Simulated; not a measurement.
# SrCd under strains and displacements

Method: DFT PBE, scalar-relativistic, plane waves, PAW.

Plane waves to 420 eV, a k mesh through Γ of 10×10×10 on the computed 2-atom cell and Gaussian smearing (0.10 eV); no spin polarisation.

Reference cell:

```xyz
2
Lattice="4.0030 0.0000 0.0000 0.0000 4.0030 0.0000 0.0000 0.0000 4.0030" Properties=species:S:1:pos:R:3 pbc="T T T"
Sr    2.0015    2.0015    2.0015
Cd    0.0000    0.0000    0.0000
```

Each variant moves atoms of this cell by the vectors given, if any (Å), and then applies a symmetric strain (tensor components, Cartesian axes). The reference cell isn't relaxed at this level. Energies are per atom at zero smearing, counted from the lowest variant. Pressure is positive in compression.

1. strain (xx yy zz yz xz xy, %) -3.29 -3.29 -3.29 0.00 0.00 0.00
2. strain (xx yy zz yz xz xy, %) -3.58 -0.58 -3.58 0.00 0.00 0.00
3. strain (xx yy zz yz xz xy, %) -1.34 -2.76 -1.34 0.37 -2.00 -0.37; moves: Sr1 (-0.041, 0.015, 0.041); Cd2 (0.041, -0.015, -0.041)
4. strain (xx yy zz yz xz xy, %) -0.35 -1.85 -1.85 0.00 0.00 0.00; moves: Sr1 (0.060, 0.000, 0.000); Cd2 (-0.060, 0.000, 0.000)
5. strain (xx yy zz yz xz xy, %) -1.74 1.30 1.22 -0.65 -0.27 -0.25; moves: Sr1 (-0.021, 0.008, 0.019); Cd2 (0.021, -0.008, -0.019)
6. strain (xx yy zz yz xz xy, %) 2.54 -0.80 -0.11 -1.02 0.21 -0.67; moves: Sr1 (-0.055, 0.014, -0.020); Cd2 (0.055, -0.014, 0.020)
7. strain (xx yy zz yz xz xy, %) -3.18 -3.09 -2.66 -1.00 0.20 -0.18; moves: Sr1 (-0.006, -0.023, -0.018); Cd2 (0.006, 0.023, 0.018)

```tsv
variant	ΔE (meV/atom)	P (GPa)	largest force (eV/Å)	gap on mesh (eV)	space group
1	56.7	5.06	0.00	0	Pm-3m
2	?	?	?	?	?
3	35.0	3.40	0.25	0	Cm
4	23.5	2.85	0.29	0	P4mm
5	0.0	1.22	0.12	0	P1
6	?	?	?	?	?
7	52.3	4.70	0.17	0	P1
```

Problem. Give the withheld rows.

Solution.
| variant | ΔE (meV/atom) | P (GPa) | largest force (eV/Å) | gap on mesh (eV) | space group |
| --- | --- | --- | --- | --- | --- |
| 2 | 40.4 | 4.15 | 0.00 | 0 | P4/mmm |
| 6 | 4.6 | 1.07 | 0.24 | 0 | P1 |

Cost: 7 timed runs behind this (PBE single point; inputs of 2 atoms) took 1.6 to 25 s of wall time each (median 13 s), on one thread (processor not recorded). The program was a development build.
